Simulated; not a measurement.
## Equation of state of LuHg

```
Lu Hg
1.0
     3.60700    0.00000    0.00000
     0.00000    3.60700    0.00000
     0.00000    0.00000    3.60700
Lu Hg
1 1
Direct
  0.50000 0.50000 0.50000
  0.00000 0.00000 0.00000
```

The cell is COD entry 1523433, as deposited and not checked against the literature; nothing was relaxed.

Spin–orbit coupling is left out, though it moves levels of the heavy atoms by tenths of an eV or more.

All numbers are computed: DFT, PBE, all-electron LAPW, scalar-relativistic; DFT, PBE, PAW with the program's default frozen-core files, scalar-relativistic.

For LAPW: a Γ-centred 10×10×10 k mesh, Fermi–Dirac smearing of 0.05 eV, basis error target 0.25 meV/atom, no spin polarisation. PAW takes a cutoff of 420 eV at this cell. The runs share mesh, smearing and spin set-up. Plane-wave (PAW) pressures include the program's estimate of the Pulay term.

The cell above is scaled evenly, with fractional coordinates and shape held.

| V/V(cell) | V (Å³/atom) | P, LAPW (GPa) | P, PAW (GPa) | free energy over the lowest listed, PAW (meV/atom) |
| --- | --- | --- | --- | --- |
| 0.9405 | 22.068 | 9.04 | 9.03 | 57.9 |
| 0.9800 | 22.995 | 4.85 | 4.85 | 18.2 |
| 1.0000 | 23.464 | 3.05 | 3.05 | 6.7 |
| 1.0200 | 23.934 | 1.44 | 1.44 | 0.1 |
| 1.0600 | 24.872 | -1.30 | -1.30 | 0.0 |

(1) What do Birch–Murnaghan fits to the pressures give?

## Answers

(1) LAPW: V0 = 24.40 Å³/atom, B0 = 71 GPa, B0′ = 4.6; PAW: V0 = 24.40 Å³/atom, B0 = 71 GPa, B0′ = 4.6.

Cost: 10 timed runs behind this (inputs of 2 atoms) took 6 to 53 s of wall time each (median 25 s), on one thread (processor not recorded). Launch command: `dft run input.yaml --threads 1 --pin off --max-ram 2048MiB --backend cpu --events-out ev --progress --plain --runs-dir out`. The program was a development build.
